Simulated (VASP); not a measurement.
Runs of VASP 6.6.1 on YS. The structure is cubic, space group Fm-3m (No. 225). The conventional cell has a = 5.460 Å, b = 5.460 Å, c = 5.460 Å, α = 90.00°, β = 90.00°, γ = 90.00°. Y (site symmetry m-3m) is surrounded by 6 S at 2.73 Å. S (site symmetry m-3m) has 6 Y at 2.73 Å as nearest neighbours. 

| task | cell | cutoff (eV) | smearing | gap on the mesh (eV) | pressure (GPa) | relaxed volume (Å³/atom) |
| --- | --- | --- | --- | --- | --- | --- |
| single point | Fm-3m, 20.35 Å³/atom | 520 | gaussian 0.1 eV | none | (a) | - |
| relaxation of cell and atoms | relaxed from: cell and atoms relaxed tightly for response | 600 | fermi-dirac 0.15 eV | none | 0.0 | 20.37 |
| single point | cell and atoms relaxed tightly for response | 520 | fermi-dirac 0.15 eV | none | 0.0 | - |
| relaxation of cell and atoms | relaxed | 600 | gaussian 0.1 eV | none | 0.0 | 20.34 |

Alike in all rows: level PBEsol; potentials or basis VASP PAW PBE potentials, release 64 (Y_sv, S); no spin polarisation; k mesh 14 × 14 × 14.

Problem. Estimate the missing entries.

Solution. (a) -0.1.

Caveats: the PAW data sets were made with another functional, which shifts forces and pressure a little.

A k mesh can miss the band edges, and the runs leave out spin-orbit coupling on Y.

A gap of «none» marks a metal or a gap under the smearing width.

Wall-clock times with 2 atoms in the input: PBEsol single point (2 runs), 38 to 40 s each; PBEsol cell relaxation (2 runs), 68 to 74 s each. They ran on one MPI rank of AMD EPYC 9R45 (Zen 5). Launch command: `mpirun -np 1 vasp_std > vasp.out`. This isn't a like-for-like benchmark. The hosts were shared, so the times are rough.
